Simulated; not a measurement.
Crystal: CaF2.

```
CELL_PARAMETERS angstrom
3.53250 0.00000 0.00000
0.00000 4.16744 0.00000
0.00000 0.00000 5.97778
ATOMIC_POSITIONS crystal
Ca 0.00000 0.85503 0.20191
Ca 0.00000 0.14497 0.70191
F 0.50000 0.91036 0.48008
F 0.00000 0.36682 0.35101
F 0.00000 0.63318 0.85101
F 0.50000 0.08964 0.98008
```

The cell comes from a database or a generator and needn't be the stable form of this composition.

Program: an electronic-structure code. Alike in all runs: potentials or basis built-in PAW; no spin polarisation; cell as given.

Problem. Order these runs on this cell by their band gap on the k mesh, lowest first.
A. level HSE06; k mesh 6 × 4 × 4; cutoff (eV) 420; smearing fixed; level hse06; run kind scf
B. level PBEsol+D4; k mesh 8 × 7 × 5; cutoff (eV) 420; smearing gaussian 0.05 eV
C. level r2SCAN; k mesh 8 × 6 × 4; cutoff (eV) 500; smearing fixed; level r2scan; run kind scf
D. level PBE0; k mesh 6 × 4 × 4; cutoff (eV) 420; smearing fixed; level pbe0; run kind scf
E. level LDA; k mesh 8 × 6 × 4; cutoff (eV) 420; smearing fixed; level lda; run kind scf

Solution. E (5.95 eV), B (6.16 eV), C (6.94 eV), A (8.42 eV), D (9.20 eV).

Caveats: odd divisions of the mesh miss points on the zone boundary, where band edges often lie, so the gap on the mesh can be too wide (some runs).

A k mesh can miss the band edges.

Not every run made on this cell is shown here.

Time and hardware: 5 timed runs behind this (inputs of 6 atoms) took 5.5 to 44 s of wall time each (median 14 s), on 2 threads of AMD EPYC 7R13 (Zen 3) or Arm Neoverse V2, plus one NVIDIA H100 GPU for 2 of the runs. For example: LDA band structure, 5.5 s on 2 threads; HSE06 band structure, 44 s on one NVIDIA H100 GPU, with 2 threads. This isn't a like-for-like benchmark. The hosts were shared, and the program was a development build.
